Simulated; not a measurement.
Computed properties of LuTe

```
Lu Te
1.0
     0.00000    2.98050    2.98050
     2.98050    0.00000    2.98050
     2.98050    2.98050    0.00000
Lu Te
1 1
Direct
  0.00000 0.00000 0.00000
  0.50000 0.50000 0.50000
```

Atoms are numbered in the order listed.

The conventional cell has a = 5.961 Å, b = 5.961 Å, c = 5.961 Å, α = 90.00°, β = 90.00°, γ = 90.00°. Around Lu (atom 1) lie 6 Te at 2.98 Å. Te (atom 2) has 6 Lu at 2.98 Å as nearest neighbours.

The cell is COD entry 1538178, as deposited and not checked against the literature; nothing was relaxed.

Spin–orbit coupling is left out, though it moves levels of the heavy atoms by tenths of an eV or more.

Methods: DFT, PBE, all-electron LAPW, scalar-relativistic; DFT, PBE, PAW with the program's default frozen-core files, scalar-relativistic.

For LAPW: a Γ-centred 12×12×12 k mesh, Fermi–Dirac smearing of 0.03 eV, basis error target 1 meV/atom, no spin polarisation. PAW takes a cutoff of 420 eV at this cell. The runs share mesh, smearing and spin set-up. Values come from LAPW unless marked.

```
Löwdin charges (with 0.08 e of the cell spilling out of the atomic basis, so their sizes and signs hang on that basis) : Lu1 0.03, Te2 0.05 e
Bader charges (from the PAW run)                                                                                       : Lu1 +1.47, Te2 -1.47 e
Volume per atom                                                                                                        : 178.7 bohr³
```

Task: Predict this quantity. Pressure at this cell.

Result: 3.02 GPa.

Task: Give the computed value. Band gap.

Result: none: with an odd electron count and no spin polarisation the bands can't all be full, a metal in this set-up (spin order or a larger cell could open a gap).

Task: Give the computed value. Density of states at the Fermi level (0.2 eV bin).

Result: 1.13 states/eV per cell.

Of two timed runs behind this (inputs of 2 atoms), the shorter took 15 s of wall time and the longer 24 s, on one thread of Intel Xeon 6975P-C (Granite Rapids). Launch command: `dft run input.yaml --threads 1 --pin off --max-ram 2048MiB --backend cpu --events-out ev --progress --plain --runs-dir out`. The hosts were shared, so the times are rough. The program was a development build.
